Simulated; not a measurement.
The system is Ag.

```
Ag
1.0
     0.00000    2.04275    2.04275
     2.04275    0.00000    2.04275
     2.04275    2.04275    0.00000
Ag
1
Direct
  0.00000 0.00000 0.00000
```

Program: an electronic-structure code. Alike in all runs: cell as given.

Order these runs on this cell by their pressure, lowest first.
A. level LDA; potentials or basis all-electron LAPW, relativistic spinors; spin SOC, no magnetisation; k mesh 8 × 8 × 8; cutoff (eV) 240; smearing methfessel-paxton 0.1 eV; basis error allowed 0.001 eV/atom
B. level r2SCAN; potentials or basis all-electron LAPW, scalar-relativistic; spin off; k mesh 11 × 11 × 11; cutoff (eV) 240; smearing fermi-dirac 0.05 eV; basis error allowed 0.001 eV/atom
C. level PBE; potentials or basis all-electron LAPW, scalar-relativistic; spin off; k mesh 8 × 8 × 8; cutoff (eV) 206; smearing fermi-dirac 0.02 eV; basis error allowed 0.004 eV/atom
D. level revPBE; potentials or basis all-electron LAPW, scalar-relativistic; spin off; k mesh 11 × 11 × 11; cutoff (eV) 240; smearing fermi-dirac 0.05 eV; basis error allowed 0.001 eV/atom

A (-6.9 GPa), B (1.2 GPa), C (5.3 GPa), D (7.4 GPa).

Caveats: the k mesh is thin for a metal, which can move the energy by tens of meV per atom (some runs).

Wall times: PBE single point, 2.4 s; revPBE band structure, 4.4 s; r2SCAN band structure, 7.5 s; LDA single point with spin-orbit coupling, 17 s. They ran on one thread of various Arm Neoverse and Intel Xeon processors. This isn't a like-for-like benchmark. The hosts were shared, so the times are rough. The program was a development build.
